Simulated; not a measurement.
**In: do energies and stresses tell the same story?**

Computed with DFT PBE, scalar-relativistic, plane waves, PAW.

Cutoff 420 eV; k points 16×16×16 on the computed 1-atom cell (Γ-centred); Gaussian smearing, width 0.10 eV; no spin polarisation.

Relaxed cell: Im-3m, a = 3.819 Å, b = 3.819 Å, c = 3.819 Å, α = 90.00°, β = 90.00°, γ = 90.00°, 1 atom in the primitive cell. This bcc form isn't the element's structure at ambient conditions.

Energies at zero smearing and pressures from the stress tensor, at volumes with shape and atoms relaxed:
```tsv
V (Å³/atom)	E − E(first) (meV/atom)	P (GPa)
24.514	0.00	6.00
25.349	-25.93	4.05
26.185	-42.83	2.47
27.021	-52.33	1.15
27.856	-55.41	0.02
28.692	-53.07	-0.93
29.528	-46.18	-1.72
30.642	-31.19	-2.56
```

Q: Check P = −dE/dV between neighbouring volumes, and get the bulk modulus from the pressures alone.

A: With 1 eV/Å³ = 160.2 GPa:
```
middle V (Å³/atom)  −ΔE/ΔV (GPa) mean P (GPa)
            24.931         4.970         5.025
            25.767         3.240         3.263
            26.603         1.821         1.810
            27.439         0.592         0.581
            28.274        -0.449        -0.457
            29.110        -1.322        -1.327
            30.085        -2.155        -2.142
```

The two differ by 0.05 GPa at most. The mean of two end pressures misses the average over a step by about ΔV² P″/12, up to 0.03 GPa here; with that taken off 0.04 GPa remains. The stress is the derivative of the free energy, not of the energy at zero smearing, and with free energies 0.01 GPa remains. Around V = 27.856 Å³/atom, the two neighbours give B = −V ΔP/ΔV = 27.856 × 2.08 / 1.671 = 34.6 GPa, against B0 = 34.1 GPa from the Birch–Murnaghan fit of the energies.

Wall-clock times, where recorded: PBE single point (8 runs), 2.4 to 13 s each; PBE cell relaxation, 11 s. They ran on one thread of Arm Neoverse V1. Launch command: `dft run input.yaml --threads 1 --pin off --max-ram 2560MiB --backend cpu --events-out ev --progress --plain --runs-dir out`. This isn't a like-for-like benchmark. The hosts were shared, and the program was a development build.
